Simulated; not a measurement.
Crystal: TaRu.

```
Ta Ru
1.0
     1.65412   -2.34161    0.00000
     1.65412    2.34161    0.00000
     0.00000    0.00000    4.16242
Ta Ru
1 1
Direct
  0.50000 0.50000 0.50000
  0.00000 0.00000 0.00000
```

The cell comes from a database or a generator and needn't be the stable form of this composition.

```yaml
Program: an electronic-structure code
Task: relaxation of cell and atoms
Functional: RPBE
Dispersion: D3(BJ)
Potentials_or_basis: built-in PAW
Cutoff: "420 eV (not typed: the program's choice for these potentials)"
k_mesh: 10 × 10 × 7
Occupations: fermi-dirac, width 0.05 eV
Spin: no spin polarisation
```

At the start: volume 16.12 Å³/atom.

Task: Where does the relaxation end?

Result: It ends after 10 steps and the volume is 13.81 Å³/atom (-14.3 %); space group Cmmm (No. 65, to 0.05 Å).

Step by step:
```
step  energy change (eV)  largest force (eV/Å)  volume (Å³)
   1              0.0000                0.0000        32.24
   2             -0.6237                0.0000        28.37
   3             -0.6502                0.0000        27.45
   4             -0.6535                0.0000        27.62
   5             -0.6560                0.0000        27.68
   6             -0.6563                0.0000        27.62
   7             -0.6563                0.0000        27.62
   8             -0.6537                0.0000        27.62
   9             -0.6537                0.0000        27.63
  10             -0.6537                0.0000        27.63
```

Final structure:
```xyz
2
Lattice="1.5450 -2.1873 0.0000 1.5450 2.1873 0.0000 0.0000 0.0000 4.0876" Properties=species:S:1:pos:R:3 pbc="T T T"
Ta    1.5450    0.0000    2.0438
Ru    0.0000    0.0000    0.0000
```

Caveat: the plane-wave basis is chosen anew once the cell has moved, so the energies of steps on either side of that aren't comparable; pairwise dispersion overbinds metals, which lowers pressure and volume; the PAW data sets come from PBE, with cores solved anew for the run's functional, which leaves a small shift of forces and pressure.

The RPBE+D3(BJ) cell relaxation behind this (2 atoms in its input) needed 16 s (wall time) on 2 threads of Arm Neoverse V2, with a peak memory of 0.37 GiB. Command: `dft run input.yaml --threads 2 --pin off --max-ram 5632MiB --backend cpu --events-out ev --progress --plain --runs-dir out`. The host was shared, and the program was a development build.
